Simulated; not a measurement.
# HgF$_{2}$: what symmetry allows forces and stress to be

```
Hg F
1.0
     0.00000    2.77000    2.77000
     2.77000    0.00000    2.77000
     2.77000    2.77000    0.00000
Hg F
1 2
Cartesian
  0.0000 0.0000 0.0000
  1.3850 1.3850 1.3850
  4.1550 4.2000 4.1550
```

Computed with DFT PBEsol, scalar-relativistic, plane waves, PAW.

Cutoff 420 eV; k points 8×8×8 on the computed 3-atom cell (Γ-centred); Gaussian smearing, width 0.02 eV; no spin polarisation.

This distorted cell has space group Imm2, with 4 operations.

Q: Without a calculation: in which directions can each atom feel a force?

A: A force must be left unchanged by every operation that keeps its atom in place, so it lies in the space that those operations leave fixed. Atoms that the group maps onto each other feel forces of one size.
```
atom site symmetry operations at the site equivalent to atom allowed force (Cartesian)
 Hg1            mm2                       4                   1   along (0.00, 1.00, 0.00)
  F2            mm2                       4                   2   along (0.00, 1.00, 0.00)
  F3            mm2                       4                   3   along (0.00, 1.00, 0.00)
```

That leaves 3 independent force components of 9, tied by 1 condition that the forces sum to zero, so 2 remain. A relaxation in this cell that keeps the symmetry moves the atoms in these directions alone.

Q: And the stress tensor?

A: It must be invariant under the point group, which leaves 3 independent components: yz, xy vanish; xx = zz.

Q: Do the computed values obey this?

A: Yes. Forces (eV/Å):
```
Hg1  0.000  0.091  0.000
F2   0.000  0.042  0.000
F3   0.000 -0.132  0.000
```

Stress (GPa, compression positive, xx yy zz yz xz xy): -0.02 0.02 -0.02 0.00 0.04 0.00. The program imposes the same operations on density, forces and stress, so this confirms the analysis and is no independent test of the calculation.

Spin–orbit coupling is left out, which can shift energies with elements as heavy as these.

Run time: the PBEsol single point behind this (3 atoms in its input) took 14 s of wall time on one thread (processor not recorded). The command was `dft run input.yaml --threads 1 --pin off --max-ram 1331MiB --backend cpu --events-out ev --progress --plain --runs-dir out`. The program was a development build.
